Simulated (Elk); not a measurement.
# GdSe: Kohn–Sham core eigenvalues

```
Gd Se
1.0
     0.00000    2.91156    2.91156
     2.91156    0.00000    2.91156
     2.91156    2.91156    0.00000
Gd Se
1 1
Direct
  0.00000 0.00000 0.00000
  0.50000 0.50000 0.50000
```

Atom numbers follow the list: Gd1, Se2.

The cell is the one relaxed in the Materials Project (mp-510404), not relaxed further here; entries there can be hypothetical.

Where the f shell is localised, expect the real compound to differ from this run without U.

Runs of this kind can end on a higher state of the open shell or of the magnetic order, so this needn't be the ground state of the method.

These are results of DFT, PBE, all-electron APW+lo, Dirac cores, scalar-relativistic bands (Elk 11.2.3 with local patches), not measurements.

Settings: a Γ-centred 10×10×10 k mesh, Fermi–Dirac smearing of 0.0544 eV, R·Kmax = 8 on the mean sphere radius, lmax = 10, spin-polarised from start moments Gd1 up, ending with a cell moment of 6.73 μB; no run of a second program bears this one out, and levels, gaps and moments can depend on Elk's basis and start.

Levels are Kohn–Sham eigenvalues in eV below the Fermi level. Cores are solved by the Dirac equation on point nuclei, without Breit or QED terms; the bands are scalar-relativistic. These are initial-state values: measured binding energies are usually larger (except deep s levels of the heaviest atoms), while splittings and shifts carry over better.

Gd1 (sphere radius 2.73 bohr, 61.98 e inside): 1s 50045.9, 2s 8253.4, 2p1/2 7836.0, 2p3/2 7140.1, 3s 1824.13, 3p1/2 1643.41, 3p3/2 1500.64, 3d3/2 1188.89, 3d5/2 1157.78, 4s 361.80, 4p1/2 291.46, 4p3/2 259.72, 4d3/2 143.94, 4d5/2 138.21
Se2 (sphere radius 2.34 bohr, 32.46 e inside): 1s 12496.5, 2s 1602.01, 2p1/2 1436.67, 2p3/2 1394.91, 3s 208.99, 3p1/2 152.45, 3p3/2 146.58

(1) What are the spin–orbit splittings of the core shells of Se2?

Results:

(1) 2p 41.8 eV, 3p 5.9 eV.

The Elk run behind this (2 atoms in its input) needed 4.4 min of wall time on one thread (processor not recorded).
